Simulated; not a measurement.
Al2Ru under changes of volume

One of the cells (13.706 Å³/atom); the others are scaled copies at fixed shape and fractional positions:

```
CELL_PARAMETERS angstrom
-1.56042 1.56042 4.22181
1.56042 -1.56042 4.22181
1.56042 1.56042 -4.22181
ATOMIC_POSITIONS crystal
Ru 0.00000 0.00000 0.00000
Al 0.34080 0.34080 0.00000
Al 0.65920 0.65920 0.00000
```

The cell comes from a database or a generator and needn't be the stable form of this composition.

```yaml
Program: an electronic-structure code
Functional: PBE
Potentials_or_basis: built-in PAW
Cutoff: "420 eV (not typed: the program's choice for these potentials)"
k_mesh: 12 × 12 × 12
Occupations: fermi-dirac, width 0.05 eV
Spin: no spin polarisation
```

```tsv
volume (Å³/atom)	energy over the lowest point (meV/atom)	pressure (GPa)	largest force (eV/Å)
12.884	?	?	?
13.158	31.18	12.4	0.196
13.432	13.85	8.0	0.122
13.706	3.69	4.0	0.053
13.980	0.00	0.4	0.010
14.255	2.12	-2.8	0.069
14.529	9.48	-5.7	0.123
```

Task: What does the run at 12.884 Å³/atom give?

Result: Energy over the lowest point 56.49 meV/atom; pressure 17.3 GPa; largest force 0.276 eV/Å.

Worked out: A Birch-Murnaghan fit of order 3 (a polynomial in V^(-2/3)) to the other rows has its minimum at 14.01 Å³/atom with B0 = V·E''(V) = 171 GPa and B' = 4.4 at fixed shape and positions, which overstates the stiffness. It gives 56.50 meV/atom at 12.884 Å³/atom, against the run's 56.49, and -dE/dV = 17.3 GPa, against 17.3.

Energies are extrapolated to zero smearing.

Run times: 7 timed runs behind this (PBE single point; inputs of 3 atoms) took 2.9 to 4.2 s of wall time each (median 3.5 s), on 2 threads of Intel Xeon at 2.7 GHz. Launch command: `dft run input.yaml --threads 2 --pin off --max-ram 5120MiB --backend cpu --events-out ev --progress --plain --runs-dir out`. The hosts were shared with other jobs. The program was a development build.
